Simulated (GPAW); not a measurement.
# Au (Fm-3m) in GPAW: further runs

One crystal, Au, is run at these levels: revTPSS, BLYP; tasks: equation of state, band structure.

Program: GPAW 26.7.0. These are calculated values, not measurements. Logs are shortened: lines on timing, memory, paths and dates and some standing lists are left out, and cuts for length are marked. The log counts tension as positive stress, the text compression.

## (1) The structure

It takes space group Fm-3m (No. 225, cubic). Conventional cell: a = 4.070 Å, b = 4.070 Å, c = 4.070 Å, α = 90.00°, β = 90.00°, γ = 90.00°. Au (site symmetry m-3m) has 12 Au at 2.88 Å as nearest neighbours.

## (2) Equation of state, revTPSS

run.py

```python
from ase.eos import EquationOfState
from ase.io import Trajectory, read
from ase.units import GPa
from gpaw import GPAW, PW

atoms = read('Au.cif')

traj = Trajectory('eos.traj', 'w')
volumes, energies = [], []
for x in [0.94, 0.96, 0.98, 1.0, 1.02, 1.04, 1.06]:
    a = atoms.copy()
    a.set_cell(atoms.cell * x**(1 / 3), scale_atoms=True)
    calc = GPAW(mode=PW(600),
                xc='MGGA_X_REVTPSS+MGGA_C_REVTPSS',
                kpts={'size': (11, 11, 11), 'gamma': True},
                occupations={'name': 'fermi-dirac', 'width': 0.05},
                nbands=14,
                convergence={'density': 1e-05, 'energy': 1e-05},
                eigensolver='davidson',
                maxiter=150,
                txt=f'eos-{x:.2f}.txt')
    a.calc = calc
    energies.append(a.get_potential_energy(force_consistent=True))
    volumes.append(a.get_volume())
    p = -a.get_stress()[:3].mean() / GPa
    calc.write(f'eos-{x:.2f}.gpw')
    traj.write(a)
    print(f'{x:.2f} {volumes[-1]:10.4f} A^3 {energies[-1]:14.6f} eV {p:9.3f} GPa', flush=True)

v0, e0, B = EquationOfState(volumes, energies, eos='birchmurnaghan').fit()
print(f'V0 = {v0:.4f} A^3, E0 = {e0:.6f} eV, B0 = {B / GPa:.2f} GPa')
```

Au.cif

```cif
data_Au
_cell_length_a 2.87792460
_cell_length_b 2.87792460
_cell_length_c 2.87792460
_cell_angle_alpha 60.00000000
_cell_angle_beta 60.00000000
_cell_angle_gamma 60.00000000
_space_group_name_H-M_alt 'P1'
_space_group_name_Hall 'P 1'
_space_group_IT_number 1
loop_
_space_group_symop_operation_xyz
'x,y,z'
loop_
_atom_site_label
_atom_site_type_symbol
_atom_site_symmetry_multiplicity
_atom_site_Wyckoff_symbol
_atom_site_fract_x
_atom_site_fract_y
_atom_site_fract_z
_atom_site_occupancy
Au1 Au 1 a 0.0000000000 0.0000000000 0.0000000000 1
```

Potentials or basis: GPAW PAW data sets (gpaw-data 1.2.1), pw.

Command:

```bash
$ OMP_NUM_THREADS=1 python run.py
```

Standard output:

```text
__  _  _
 | _ |_)|_||  |
 |__||  | ||/\| - 26.7.0

Input parameters:
  mode=PW(ecut=600.0),
  convergence={'density': 1e-05, 'energy': 1e-05},
  eigensolver=Davidson(niter=2),
  kpts=MonkhorstPack(size=(11, 11, 11), gamma=True),
  maxiter=150,
  nbands=14,
  occupations=Occupations(name='fermi-dirac', width=0.05),
  xc=XC(name='MGGA_X_REVTPSS+MGGA_C_REVTPSS')

Diagonalizing LCAO Hamiltonian
Converting LCAO to pw mode

       Au

Atoms  # Å, Bohr magnetons
|   | symbol |        x |        y |        z |    initial magnetic moments |
|---|--------|----------|----------|----------|-----------------------------|
| 0 |     Au | 0.000000 | 0.000000 | 0.000000 | ( 0.0000,  0.0000,  0.0000) |

Unit cell  # Å
| periodic |        x |        y |        z |  lengths |    angles |
|----------|----------|----------|----------|----------|-----------|
|      yes | 2.819175 | 0.000000 | 0.000000 | 2.819175 | 60.000000 |
|      yes | 1.409587 | 2.441477 | 0.000000 | 2.819175 | 60.000000 |
|      yes | 1.409587 | 0.813826 | 2.301847 | 2.819175 | 60.000000 |

Number of symmetries: 48
Symmetry operations  # r_c * U_cc + t_c -> r_c
|    | kind |            matrix            |
|----|------|------------------------------|
|  0 |  σ   |  1, 0, 0,  1, 0,-1,  1,-1, 0 |
|  1 |  C2  |  1, 0, 0,  1,-1, 0,  1, 0,-1 |
|  2 |  E   |  1, 0, 0,  0, 1, 0,  0, 0, 1 |
|  3 |  σ   |  1, 0, 0,  0, 0, 1,  0, 1, 0 |
|  4 |  C4  |  1, 0,-1,  1, 0, 0,  1,-1, 0 |
|  5 |  S6  |  1, 0,-1,  1,-1, 0,  1, 0, 0 |
|  6 |  σ   |  1, 0,-1,  0, 1,-1,  0, 0,-1 |
|  7 |  C3  |  1, 0,-1,  0, 0,-1,  0, 1,-1 |
|  8 |  S6  |  1,-1, 0,  1, 0, 0,  1, 0,-1 |
|  9 |  C4  |  1,-1, 0,  1, 0,-1,  1, 0, 0 |
| 10 |  C3  |  1,-1, 0,  0,-1, 1,  0,-1, 0 |
| 11 |  σ   |  1,-1, 0,  0,-1, 0,  0,-1, 1 |
| 12 |  σ   |  0, 1, 0,  1, 0, 0,  0, 0, 1 |
| 13 |  C4  |  0, 1, 0,  0, 1,-1, -1, 1, 0 |
| 14 |  C3  |  0, 1, 0,  0, 0, 1,  1, 0, 0 |
| 15 |  S6  |  0, 1, 0, -1, 1, 0,  0, 1,-1 |
| 16 |  C2  |  0, 1,-1,  1, 0,-1,  0, 0,-1 |
| 17 |  σ   |  0, 1,-1,  0, 1, 0, -1, 1, 0 |
| 18 |  S4  |  0, 1,-1,  0, 0,-1,  1, 0,-1 |
| 19 |  C4  |  0, 1,-1, -1, 1, 0,  0, 1, 0 |
| 20 |  C3  |  0, 0, 1,  1, 0, 0,  0, 1, 0 |
| 21 |  σ   |  0, 0, 1,  0, 1, 0,  1, 0, 0 |
| 22 |  S6  |  0, 0, 1,  0,-1, 1, -1, 0, 1 |
| 23 |  C4  |  0, 0, 1, -1, 0, 1,  0,-1, 1 |
| 24 |  S4  |  0, 0,-1,  1, 0,-1,  0, 1,-1 |
| 25 |  C3  |  0, 0,-1,  0, 1,-1,  1, 0,-1 |
| 26 |  C2  |  0, 0,-1,  0,-1, 0, -1, 0, 0 |
| 27 |  S6  |  0, 0,-1, -1, 0, 0,  0,-1, 0 |
| 28 |  S4  |  0,-1, 1,  1,-1, 0,  0,-1, 0 |
| 29 |  C4  |  0,-1, 1,  0, 0, 1, -1, 0, 1 |
| 30 |  C2  |  0,-1, 1,  0,-1, 0,  1,-1, 0 |
| 31 |  σ   |  0,-1, 1, -1, 0, 1,  0, 0, 1 |
| 32 |  C3  |  0,-1, 0,  1,-1, 0,  0,-1, 1 |
| 33 |  S6  |  0,-1, 0,  0, 0,-1, -1, 0, 0 |
| 34 |  S4  |  0,-1, 0,  0,-1, 1,  1,-1, 0 |
| 35 |  C2  |  0,-1, 0, -1, 0, 0,  0, 0,-1 |
| 36 |  C2  | -1, 1, 0,  0, 1, 0,  0, 1,-1 |
| 37 |  S6  | -1, 1, 0,  0, 1,-1,  0, 1, 0 |
| 38 |  S4  | -1, 1, 0, -1, 0, 1, -1, 0, 0 |
| 39 |  C3  | -1, 1, 0, -1, 0, 0, -1, 0, 1 |
| 40 |  S6  | -1, 0, 1,  0, 0, 1,  0,-1, 1 |
| 41 |  C2  | -1, 0, 1,  0,-1, 1,  0, 0, 1 |
| 42 |  C3  | -1, 0, 1, -1, 1, 0, -1, 0, 0 |
| 43 |  S4  | -1, 0, 1, -1, 0, 0, -1, 1, 0 |
| 44 |  C2  | -1, 0, 0,  0, 0,-1,  0,-1, 0 |
| 45 |  i   | -1, 0, 0,  0,-1, 0,  0, 0,-1 |
| 46 |  σ   | -1, 0, 0, -1, 1, 0, -1, 0, 1 |
| 47 |  C2  | -1, 0, 0, -1, 0, 1, -1, 1, 0 |

BZ-sampling:
  Number of BZ points: 1331
  Number of IBZ points: 56

  Monkhorst-Pack size: [11, 11, 11]
  Monkhorst-Pack shift: [0, 0, 0]

K-points  # in reciprocal-cell coordinates
|     |                                coordinates |     weight |
|-----|--------------------------------------------|------------|
|   0 | (  0.00000000,   0.00000000,   0.00000000) | 0.00075131 |
|   1 | (  0.09090909,   0.09090909,   0.00000000) | 0.00450789 |
|   2 | (  0.09090909,   0.09090909,   0.09090909) | 0.00601052 |
|   3 | (  0.18181818,   0.09090909,   0.09090909) | 0.00901578 |
|   4 | (  0.18181818,   0.18181818,   0.00000000) | 0.00450789 |
|   5 | (  0.18181818,   0.18181818,   0.09090909) | 0.01803156 |
|   6 | (  0.18181818,   0.18181818,   0.18181818) | 0.00601052 |
|   7 | (  0.27272727,   0.18181818,   0.09090909) | 0.01803156 |
|   8 | (  0.27272727,   0.18181818,   0.18181818) | 0.01803156 |
|   9 | (  0.27272727,   0.27272727,   0.00000000) | 0.00450789 |
| ... |                                            |            |
|  55 | (  0.45454545,   0.45454545,   0.45454545) | 0.00601052 |

Plane wave coefficients: 538
Cutoff: 600.0 eV

Spin-components: 1 (collinear spins)
Bands:           14
Projectors:      6
Spin-degeneracy: 2
Datatype:        complex128

Parallelization:
  kpt:    1
  domain: 1
  band:   1

Density:
  Valence electrons: 11.0
  Components: 1
  Grid points: [16 16 16]
  Charge: 0.0  # |e|

Potential:
  Grid points: [16 16 16]

species:
  Au:
    name:    Gold
    Z:       79.0
    valence: 11
    core:    68
    charge:  0.0  # [|e|]
    compensation charges:
      type: gauss
      rc: 0.42  # [Å]
      lmax: 2
    cutoffs:
      filter: 2.33  # [Å]
      core: 2.81  # [Å]
    projectors
    | kind |    occ | energy [eV] | rcut [Å] |
    |------|--------|-------------|----------|
    |   6s |  1.000 |      -5.728 |    1.323 |
    |   6p |  0.000 |      -0.775 |    1.323 |
    |   5d | 10.000 |      -6.891 |    1.323 |
    |    s |        |      21.484 |    1.323 |
    |    p |        |      26.436 |    1.323 |
    |    d |        |      20.321 |    1.323 |

    Using partial waves for Au as LCAO basis

Reference energy: -516598.271109  # eV

eigensolver:
  Davidson
  Converge bands: occupied
  niter=2

density mixing:
  MSR1-Mixer
  Pratt-step length: 0.05
  Maximum mixing coefficient: 0.75
  Old densities: 10
  SVD Regularization: 0.005
  Good broyden scale: 1.0
  Trust region scale: 1.0
  Backstep threshold: 4.0
  History deletion threshold: 6.0
  Fourier metric: weight=20.0, sigma=0.015

occupation numbers:
  Fermi-Dirac:
    width: 0.0500  # eV

poisson solver:
  ecut: 4800.0  # eV

xc functional:
  name: MGGA_X_REVTPSS+MGGA_C_REVTPSS with 2 nearest neighbor stencil

convergence criteria:
- Maximum integral of absolute [dens]ity change: 1e-05 electrons / valence electron
- Maximum [total energy] change in last 3 cyles: 1e-05 eV / valence electron
- Maximum integral of absolute [eigenst]ate change: 4e-08 eV^2 / valence electron
maximum number of iterations: 150

SCF iterations
|iter     | |      energy | eigst |  dens |
|---------|-|-------------|-------|-------|
|iter:   1| |   98.424111 | +2.33 |       |
|iter:   2| |   55.127563 | -0.46 | -0.81 |
|iter:   3| |   54.920356 | -2.11 | -1.02 |
|iter:   4| |   55.068650 | -3.20 | -1.03 |
|iter:   5| |   55.286939 | -2.52 | -1.11 |
|iter:   6| |   55.308497 | -2.51 | -1.43 |
|iter:   7| |   55.169861 | -2.64 | -1.75 |
|iter:   8| |   55.077313 | -3.40 | -1.32 |
|iter:   9| |   55.075225 | -5.39 | -1.21 |
|iter:  10| |   55.211208 | -3.12 | -1.20 |
|iter:  11| |   55.148327 | -3.74 | -1.38 |
|iter:  12| |   55.308133 | -2.64 | -1.28 |
|iter:  13| |   55.329972 | -2.63 | -1.76 |
|iter:  14| |   55.329900 | -4.03 | -2.95 |
|iter:  15| |   55.329921c| -5.34 | -3.45 |
|iter:  16| |   55.329926c| -6.71 | -3.47 |
|iter:  17| |   55.329926c| -7.98c| -4.54 |
|iter:  18| |   55.329926c| -9.27c| -5.06c|

Converged in 18 steps
Energy contributions relative to reference atoms: (reference = -516598.271109)

Energy contributions:
  Kinetic:           2.993572
  Coulomb:          -3.240605
  Zero:              0.332682
  External:          0.000000
  Xc:               55.245766
  Entropy:          -0.002978
  Spinorbit:         0.000000
  ----------------------------
  Free energy:      55.328437
  Extrapolated:     55.329926

dipole moment: (-19.302554, -11.144334, -7.880234)  # |e|*Ang

Fermi level: 11.109
Eigenvalues  # (at kpt = [0.000, 0.000, 0.000])
| band index |      eig [eV] | occ [0-2] |
|------------|---------------|-----------|
|          0 |         0.481 |     2.000 |
|          1 |         6.004 |     2.000 |
|          2 |         6.004 |     2.000 |
|          3 |         6.004 |     2.000 |
|          4 |         7.716 |     2.000 |
|          5 |         7.716 |     2.000 |
|          6 |        26.657 |     0.000 |
|          7 |        31.026 |     0.000 |
|          8 |        31.026 |     0.000 |
|          9 |        31.026 |     0.000 |
|         10 |        34.735 |     0.000 |
|         11 |        40.390 |     0.000 |
|         12 |        40.390 |     0.000 |
|         13 |        40.390 |     0.000 |

No gap
No difference between direct/indirect transitions

Stress tensor  # eV/Ang^3
|         x |         y |         z |
|-----------|-----------|-----------|
| -0.112950 |  0.000000 |  0.000000 |
|  0.000000 | -0.112950 | -0.000000 |
|  0.000000 |  0.000000 | -0.112950 |

# Writing to eos-0.94.gpw (mode='')
```

stdout:

```text
0.94    15.8435 A^3      55.328437 eV    18.097 GPa
0.96    16.1806 A^3      55.296343 eV    12.499 GPa
0.98    16.5177 A^3      55.275170 eV     7.600 GPa
1.00    16.8548 A^3      55.263644 eV     3.315 GPa
1.02    17.1919 A^3      55.260556 eV    -0.429 GPa
1.04    17.5290 A^3      55.264839 eV    -3.694 GPa
1.06    17.8661 A^3      55.275535 eV    -6.542 GPa
V0 = 17.1578 A^3, E0 = 55.260516 eV, B0 = 180.51 GPa
```

It took 4.6 min on 1 thread of AMD EPYC 7R13 (Zen 3), shared host; peak memory 0.72 GiB.

Results:

```
Equilibrium volume : 17.16 Å³/atom (rough: see the caveat)
Bulk modulus       : 181 GPa (rough)
```

Energy against volume, from the lowest point:
```csv
volume (Å³/atom),energy (meV/atom)
15.843,67.88
16.181,35.79
16.518,14.61
16.855,3.09
17.192,0.00
17.529,4.28
17.866,14.98
```

Caveat: with these Cu and Au data sets, volumes or pressures lay over 1.5 % or 2 GPa off other programs in two to four cells of ten; the PAW data sets were made with another functional, which shifts forces and pressure a little.

## (3) Band structure, BLYP, spin-orbit coupling, no magnetisation

run.py

```python
import numpy as np
from ase.dft.bandgap import bandgap
from ase.io import read, write
from ase.units import GPa
from gpaw import GPAW, PW, setup_paths
from gpaw.spinorbit import soc_eigenstates

setup_paths.insert(0, '.')

atoms = read('Au.xyz')

calc = GPAW(mode=PW(600),
            xc='BLYP',
            kpts={'size': (11, 11, 11), 'gamma': True},
            occupations={'name': 'fermi-dirac', 'width': 0.05},
            nbands=14,
            convergence={'density': 1e-05, 'energy': 1e-05},
            eigensolver='davidson',
            maxiter=150,
            txt='gpaw.txt')
atoms.calc = calc
energy = atoms.get_potential_energy()
forces = atoms.get_forces()
stress = atoms.get_stress()
calc.write('gs.gpw')
write('result.traj', atoms)
print(f'Energy: {energy:.6f} eV')
print('Forces (eV/A):')
print(forces.round(4))
print('Stress (GPa):', (stress / GPa).round(3))
print('Fermi level:', round(calc.get_fermi_level(), 4), 'eV')
print(f'Gap: {bandgap(calc)[0]:.4f} eV, direct: {bandgap(calc, direct=True)[0]:.4f} eV')

path = atoms.cell.bandpath('GXWKGLUWLK,UX', npoints=100, eps=1e-4)
bs_calc = calc.fixed_density(kpts=path, symmetry='off', nbands=21,
                             convergence={'bands': 'CBM+6.0', 'eigenstates': 1e-6}, txt='bands.txt')
bs = bs_calc.band_structure()
bs.write('bs.json')
print(f'Gap on the path: {bandgap(bs_calc)[0]:.4f} eV')

soc = soc_eigenstates(bs_calc, theta=90, phi=45)
np.savetxt('soc_bands.dat', soc.eigenvalues(), fmt='%.4f')
mesh = soc_eigenstates('gs.gpw', theta=90, phi=45)
np.savetxt('soc_mesh.dat', mesh.eigenvalues(), fmt='%.4f')
print('Fermi level with spin-orbit coupling:', round(mesh.fermi_level, 4), 'eV')
```

Au.xyz

```xyz
1
Lattice="0.0000000000 2.0350000000 2.0350000000 2.0350000000 0.0000000000 2.0350000000 2.0350000000 2.0350000000 0.0000000000" Properties=species:S:1:pos:R:3 pbc="T T T"
Au     0.0000000000      0.0000000000      0.0000000000
```

Potentials or basis: PAW data sets generated in the run's folder for this functional, pw.

Command:

```bash
$ gpaw-setup -f BLYP Au
$ OMP_NUM_THREADS=1 python run.py
```

Run time: 21 s. Hardware: 1 thread of AMD EPYC 7R13 (Zen 3), shared host; peak memory 0.22 GiB.

It converged, with:

```
Free energy             : -2.2033 eV
Pressure                : 25.4 GPa
Band gap along the path : none (metal or under the smearing width)
```

Levels at the corners of the path, in eV from the Fermi level:
| point | band 8 | band 9 | band 10 | band 11 | band 12 | band 13 |
| --- | --- | --- | --- | --- | --- | --- |
| Γ | -4.31 | -3.09 | -3.09 | -3.09 | -3.09 | 16.23 |
| X | -2.20 | -1.11 | -1.11 | 0.70 | 0.70 | 5.72 |
| W | -3.31 | -1.72 | -1.72 | 4.68 | 4.68 | 5.31 |
| K | -3.09 | -2.01 | -2.01 | 3.67 | 3.67 | 4.63 |
| Γ | -4.31 | -3.09 | -3.09 | -3.09 | -3.09 | 16.23 |
| L | -2.46 | -1.70 | -1.70 | -1.13 | -1.13 | 3.05 |
| U | -3.09 | -2.01 | -2.01 | 3.67 | 3.67 | 4.63 |
| W | -3.31 | -1.72 | -1.72 | 4.68 | 4.68 | 5.31 |
| L | -2.46 | -1.70 | -1.70 | -1.13 | -1.13 | 3.05 |
| K | -3.09 | -2.01 | -2.01 | 3.67 | 3.67 | 4.63 |
| U | -3.09 | -2.01 | -2.01 | 3.67 | 3.67 | 4.63 |
| X | -2.20 | -1.11 | -1.11 | 0.70 | 0.70 | 5.72 |

Caveat: with these Cu and Au data sets, volumes or pressures lay over 1.5 % or 2 GPa off other programs in two to four cells of ten; spin-orbit coupling was added after a scalar SCF, so levels and gaps hold it while energy, forces, pressure and moments don't; this program's spin-orbit splittings come out too wide for heavy elements; so large a pressure means that the cell lies far from this level's equilibrium, or that cutoff or potentials fall short.
